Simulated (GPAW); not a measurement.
Crystal: Ni3Pt.

```
Pt Ni
1.0
     3.62457    0.00000    0.00000
     0.00000    3.62457    0.00000
     0.00000    0.00000    3.62457
Pt Ni
1 3
Cartesian
  0.0000 0.0000 0.0000
  1.8123 1.8123 0.0000
  0.0000 1.8123 1.8123
  1.8123 0.0000 1.8123
```

The cell comes from a database or a generator and needn't be the stable form of this composition.

```yaml
Program: GPAW 26.7.0
Task: relaxation of cell and atoms
Functional: PBEsol
Dispersion: D3(BJ)+ATM
Potentials_or_basis: PAW data sets generated in the run's folder for this functional
Cutoff: 600 eV
Basis: pw
k_mesh: 5 × 5 × 5
Occupations: fermi-dirac, width 0.05 eV
Spin: collinear spin, ferromagnetic start
Starting_moments: "[0.0, 1.0, 1.0, 1.0] μB"
```

At the start: pressure -6.6 GPa; volume 11.90 Å³/atom.

**Question.** How do energy, volume and symmetry change on relaxing?

**Answer.** Over 3 steps the energy falls by 6.7 meV/atom and the volume is 11.56 Å³/atom (-2.9 %); space group Pm-3m (No. 221, to 0.05 Å); moment 2.61 μB per cell.

The path:
```
step  energy change (eV)  largest force (eV/Å)  pressure (GPa)  volume (Å³)
   1              0.0000                0.0000           -6.59        47.62
   2             -0.0091                0.0000           -5.46        47.37
   3             -0.0269                0.0000            0.27        46.23
```

Final structure:
```xyz
4
Lattice="3.5889 0.0000 0.0000 0.0000 3.5889 0.0000 0.0000 0.0000 3.5889" Properties=species:S:1:pos:R:3 pbc="T T T"
Pt    0.0000    0.0000    0.0000
Ni    1.7945    1.7945    0.0000
Ni    0.0000    1.7945    1.7945
Ni    1.7945    0.0000    1.7945
```

Caveat: each step starts from the last one's moments, so a moment once lost doesn't come back; the stock nickel data set gives pressures a few GPa off other programs; the real-space grid changes only in steps as the cell moves; pairwise dispersion overbinds metals, which lowers pressure and volume.

The GPAW run behind this (4 atoms in its input) took 1.7 min (wall time) on one thread of AMD EPYC 7R43 (Zen 3). The host was shared, so the time is rough.
